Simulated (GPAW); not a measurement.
Runs of GPAW 26.7.0 on Fe. The structure is cubic, space group Im-3m (No. 229). Conventional cell: a = 2.886 Å, b = 2.886 Å, c = 2.886 Å, α = 90.00°, β = 90.00°, γ = 90.00°. Fe (site symmetry m-3m) is surrounded by 8 Fe at 2.50 Å. 

```tsv
cell	target pressure	gap on the mesh (eV)	pressure (GPa)	moment (μB)
relaxed to 30 GPa	30 GPa	none	29.9	(b)
relaxed to 5 GPa	5 GPa	none	4.8	2.04
relaxed to 2 GPa	2 GPa	none	1.9	(a)
relaxed to 10 GPa	10 GPa	none	10.0	2.01
relaxed	-	none	-0.2	2.07
relaxed to 20 GPa	20 GPa	none	20.0	1.99
```

Alike in all rows: task relaxation of cell and atoms; level PBEsol; potentials or basis PAW data sets generated in the run's folder for this functional, pw; spin collinear, ferromagnetic start; k mesh 13 × 13 × 13; cutoff (eV) 600; smearing fermi-dirac 0.05 eV.

Problem. Estimate the missing entries.

Solution. (a) 2.06; (b) 1.97.

Caveats: each step starts from the last one's moments, so a moment once lost doesn't come back; the real-space grid changes only in steps as the cell moves.

A gap of «none» marks a metal or a gap under the smearing width.

Runs at the PBE level aren't shown here.

Cost: 6 timed runs behind this (PBEsol cell relaxation) took 76 to 87 s of wall time each (median 79 s), on one thread of Arm Neoverse V1. The hosts were shared with other jobs.
